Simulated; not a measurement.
MnIr, DFT, PBEsol, PAW with the program's default frozen-core files, scalar-relativistic, run on 1 thread of Intel(R) Xeon(R) Platinum 8375C CPU @ 2.90GHz (Ice Lake) on a shared host.

The cell is the one relaxed in the Materials Project (mp-2728), not relaxed further here; entries there can be hypothetical. The listed cell was then made from it by scaling, straining or moving an atom.

Command: `dft run input.yaml --threads 1 --pin off --max-ram 3072MiB --backend cpu --events-out ev --progress --plain --runs-dir out`

```yaml
crystal:
  lattice:
    - [2.6431987967, 0.0, 0.0]
    - [0.0, 2.6431987967, 0.0]
    - [0.0, 0.0, 3.71941472]
  atoms:
    - { symbol: Mn, position: [0.5, 0.5, 0.5], spin: 4.0 }
    - { symbol: Ir, position: [0.0, 0.0, 0.0] }
magnetization:
  spin_polarized: true
kpoints:
  mp_grid: { grid: [15, 15, 11] }
scf:
  occupations: { method: fermi_dirac, width: 0.03 }
hamiltonian:
  xc: pbesol
  pseudopotentials: { kind: paw }
output:
  forces: true
  stress: true
  eigenvalues: true
  efg: { contact_densities: true }
```

Q: How large is the problem that the program sets up?

A: 216 irreducible k-points, 513 plane waves at Γ, 22 bands.

Q: About how long does it take?

A: 18 s of wall time for 12 SCF iterations. Times on shared machines scatter by tens of per cent.

Q: And the same cell and mesh by LAPW (all electrons), asked for forces, stress, eigenvalues, on the same hardware?

A: 2.2 min.

Q: And the same cell and mesh by all-electron PAW (datasets made for this crystal), asked for forces, stress, eigenvalues, efg, on the same hardware?

A: 74 s.
